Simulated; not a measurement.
## Levels of theory for SrAlSiH (P3m1)

All numbers come from an electronic-structure code. Non-magnetic throughout; all numbers are computed.

The cell is a 4-atom cell of SrAlSiH (P3m1) from a materials database; cell and atoms were relaxed with r2SCAN. The symmetry is P3m1 (No. 156, trigonal); conventional cell a = 4.219 Å, c = 4.967 Å, 19.14 Å³ an atom. Around Sr lie 3 H at 2.50 Å and 6 Si at 3.30–3.67 Å; around Al lie 1 H at 1.74 Å and 3 Si at 2.48 Å; around Si lie 3 Al at 2.48 Å and 6 Sr at 3.30–3.67 Å; around H lie 1 Al at 1.74 Å and 3 Sr at 2.50 Å.

```cif
data_structure
_symmetry_space_group_name_H-M 'P 1'
_symmetry_Int_Tables_number 1
_cell_length_a 4.2187
_cell_length_b 4.2187
_cell_length_c 4.9668
_cell_angle_alpha 90.000
_cell_angle_beta 90.000
_cell_angle_gamma 120.000
_cell_volume 76.55
loop_
_atom_site_label
_atom_site_type_symbol
_atom_site_fract_x
_atom_site_fract_y
_atom_site_fract_z
_atom_site_occupancy
Sr1 Sr 0.00000 0.00000 0.00041 1
Al1 Al 0.66667 0.33333 0.45946 1
Si1 Si 0.33333 0.66667 0.55311 1
H1 H 0.66667 0.33333 0.11002 1
```

Band edges at fixed r2SCAN geometry:
```
    level   k mesh  gap (eV)      kind                         edges  least direct gap (eV)        rough cost
      LDA  12×12×6      0.56  indirect  A–L (0.04) → (0, 0.417, 1/6)                   1.25   17 core-seconds
  PBE+SOC  12×12×6      0.66  indirect                A–L (0.04) → M                   1.29   70 core-seconds
   r2SCAN  12×12×6      0.89  indirect                A–L (0.04) → M                   1.49   40 core-seconds
    HSE06    6×6×4      1.13  indirect                A–L (0.04) → M                   1.72  2.7 core-minutes
HSE06+SOC    6×6×4      1.13  indirect                A–L (0.04) → M                   1.72   15 core-minutes
 DDH-PBE0    6×6×4      0.98  indirect                A–L (0.04) → M                   1.60    5 core-minutes
     PBE0    6×6×4      1.75  indirect                A–L (0.04) → M                   2.35  2.7 core-minutes
```
PBE+SOC, HSE06+SOC: smearing of 0.02 eV; the others have fixed occupations.
Wave cutoffs: 420 eV, 500 eV (r2SCAN).
Points off the special ones are mesh points or PBE's searched band edges, reused at the other levels. PBE's own run along the path (0.67 eV) came before the search for the edges and missed one, so it isn't listed.
Costs come from shared machines and give only the order. The runs had 2 threads of Arm Neoverse V1, on a shared host.

HSE06 gives an indirect gap of 1.13 eV, from A–L (0.04 of the way from A) to M; the least direct gap is 1.72 eV at M. Spin-orbit coupling changes the HSE06 gap by -0.01 eV, to 1.13 eV.

Spin-orbit coupling moves the least or the direct gap by up to 0.01 eV, so it can be left out where a tenth of an eV counts. All these functionals give a gap of the same kind, indirect.

r2SCAN (ground state on 6×6×4): The electronic dielectric tensor ε∞ is 12.07 along x and y, 9.74 along z. Born charges, averaged over directions: Sr +2.23, Al +1.86, Si -2.63, H -1.45 e. PBE (ground state on 6×6×4): The clamped-ion dielectric constant comes out as 13.97 along x and y, 11.36 along z. Born charges, averaged over directions: Sr +2.21, Al +1.88, Si -2.61, H -1.47 e.

On the PBEsol cell (a = 4.209 Å, c = 4.788 Å), with PBEsol: The zone-centre optical frequencies run from 159 to 1186 cm⁻¹, none imaginary (the rest of the zone wasn't tested). With the long-range field the highest mode reaches 1243 cm⁻¹. The program warns that the force constants, and all that is formed from them, aren't settled on this k mesh. The clamped-ion dielectric constant comes out as 14.90 along x and y, 12.80 along z. With the ions relaxed, ε⁰ is 19.9 along x and y, 19.8 along z. Born charges, averaged over directions: Sr +1.98, Al +2.07, Si -2.60, H -1.44 e.

Only the levels marked +SOC include spin-orbit coupling.

The meshes of the hybrids are coarse, so their gaps aren't converged to the digits shown.
